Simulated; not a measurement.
This script for a scan of one input key of In2Te3, space group P3m1 with the Python package of the program (0.2.0) holds a mistake.

The script, `edit_in2te3.py`:
```python
"""Editing single keys of the input for In2Te3."""

import warnings

import dft as az

warnings.simplefilter("ignore", az.DeckWarning)

lattice = az.Lattice.of(
    [4.566799, 0.0, 0.0],
    [-2.283399, 3.954964, 0.0],
    [0.0, 0.0, 10.641325],
)
sites = [
    ("In", [0.0, 0.0, 0.968715]),
    ("In", [2 / 3, 1 / 3, 0.381187]),
    ("Te", [0.0, 0.0, 0.248861]),
    ("Te", [2 / 3, 1 / 3, 0.634624]),
    ("Te", [1 / 3, 2 / 3, 0.849946]),
]
structure = az.Crystal(lattice=lattice)
for symbol, position in sites:
    structure = structure.atom(symbol, position)

calculation = (
    structure.calculation()
    .functional(az.Functional.PBESOL)
    .mixing("broyden", preconditioner="none")
    .occupations("fixed")
    .accuracy("low")
    .kpoints(density=3.1)
    .band_table()
)
typed = calculation.input()
rows = []
for value in [4, 6, 9]:
    edited = typed.set(az.key.basis.ecutrho_ratio, value)
    rep = az.Session.from_dict(edited).plan().execute().report
    rows.append((value, rep["free_energy_ev"], rep["n_iterations"], len(rep["eigenvalues_ev"][0]) if "eigenvalues_ev" in rep else 0))
for row in rows:
    print("; ".join(f"{name} = {round(v, 4) if isinstance(v, float) else v}" for name, v in zip(["density ratio", "F eV", "iterations", "bands listed"], row)))
```

Output of `python edit_in2te3.py`:
```text
RunWarning: iter 1: σ=0 fill of 37 bands saw a band overlap (occupied 6.3541 eV > unoccupied 6.2233 eV) — on an unconverged iterate often a transient of an unconverged empty band; one that stands at the close is told there (band_overlap_at_count); if the run fails to converge, the spectrum is likely genuinely metallic [...]
RunWarning: a fill by count may have filled part of one level: at k-index 0 the highest filled band, 6.322445 eV, and the lowest empty band, 6.322445 eV, stand 6.090e-11 eV apart, within the solve's uncertainty, 3.162e-4 eV. If they are one level, whatever splits it, however little, can move the result. A smearing [...]
RunWarning: the bands overlap at the fill by count (37 filled at each k-point of a channel): the highest filled level, 6.322445 eV at k-index 0, stands 0.1300 eV over the lowest empty one, 6.192485 eV at k-index 5, so that a fill of the lowest levels lies lower and no gap is reported. A metal, or a carrier in a host's [...]
density ratio = 4; F eV = -31755.4576; iterations = 18; bands listed = 45
density ratio = 6; F eV = -31755.4575; iterations = 18; bands listed = 45
density ratio = 9; F eV = -31755.4575; iterations = 18; bands listed = 45
```
(Warnings from the package without file and line, shortened, repeats left out.)

The script ran to its end, but the result can't be trusted. Why?

The fault: fixed occupations, though the bands overlap at this level of theory. Mended:

```diff
--- before
+++ after
@@ -28,3 +28,3 @@
     .mixing("broyden", preconditioner="none")
-    .occupations("fixed")
+    .occupations("fermi_dirac", width=0.1)
     .accuracy("low")
```

After the fix:

```console
$ python edit_in2te3.py
density ratio = 4; F eV = -31755.5396; iterations = 9; bands listed = 45
density ratio = 6; F eV = -31755.5396; iterations = 9; bands listed = 45
density ratio = 9; F eV = -31755.5396; iterations = 9; bands listed = 45
```

The settings weren't tested for convergence. For a metal this k-point mesh is coarse: on a finer one energies can move by several to tens of meV an atom and pressures by half a GPa or more, differences at one mesh by less. Semilocal functionals can close the gap of narrow semiconductors, so an overlap this small needn't be real. This cell is a computed structure, which may not be the phase found in nature. Wall time of the script: 22 s on 1 thread of Arm Neoverse V1, on a shared host, peak memory 0.56 GiB.

(Lines on the test bed's own set-up are left out of the output.)
